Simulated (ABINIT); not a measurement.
Write the native input for ABINIT 10.8.3 (patched build) that does the following.

```
Task                                            : equation of state
Functional                                      : PBE
Potentials or basis                             : JTH PAW PBE v2.0
Cutoff                                          : 435 eV
k mesh                                          : 8 × 8 × 8
Occupations                                     : fermi-dirac, width 0.05 eV
Spin                                            : no spin polarisation
Fine-grid cutoff                                : 870.764 eV
Exchange and correlation inside the PAW spheres : full angular mesh (pawxcdev 0, this build's default; the released program takes 1)
```

YSb:

```
CELL_PARAMETERS angstrom
0.00000 3.09500 3.09500
3.09500 0.00000 3.09500
3.09500 3.09500 0.00000
ATOMIC_POSITIONS crystal
Sb 0.00000 0.00000 0.00000
Y 0.50000 0.50000 0.50000
```

The input as run:

run.abi

```
ndtset 7
getwfk -1
scalecart1 3*0.9795861087
scalecart2 3*0.9864848297
scalecart3 3*0.9932883884
scalecart4 3*1.0000000000
scalecart5 3*1.0066227096
scalecart6 3*1.0131594038
scalecart7 3*1.0196128224

pp_dirpath "./"
pseudos "Sb.GGA_PBE-JTH.xml, Y.GGA_PBE-JTH.xml"

acell 3*1.0
rprim
     0.0000000000     5.8487023557     5.8487023557
     5.8487023557     0.0000000000     5.8487023557
     5.8487023557     5.8487023557     0.0000000000
ntypat 2
znucl 51 39
natom 2
typat 1 2
xred
     0.0000000000     0.0000000000     0.0000000000
     0.5000000000     0.5000000000     0.5000000000

ecut 16.0
pawecutdg 32.0

kptopt 1
ngkpt 8 8 8
nshiftk 1
shiftk 0.0 0.0 0.0

ixc 11

nband 17
occopt 3
tsmear 0.05 eV

nstep 100
tolvrs 1.0e-9

iomode 3
prtwf 1
prtden 0
prteig 0
prtebands 0
enunit 2
```

Potentials or basis: JTH PAW PBE v2.0.

The run is started by

```console
$ abinit run.abi > log 2>&1
```

Results of the run:

* Equilibrium volume: 29.86 Å³/atom
* Bulk modulus: 60 GPa
* Pressure derivative of the bulk modulus: 4.0

Caveat: pressures at fixed basis lie under the slope of the energies.

Run time: 2.1 min on 1 thread of Arm Neoverse V1, on a shared host, peak memory 0.16 GiB.
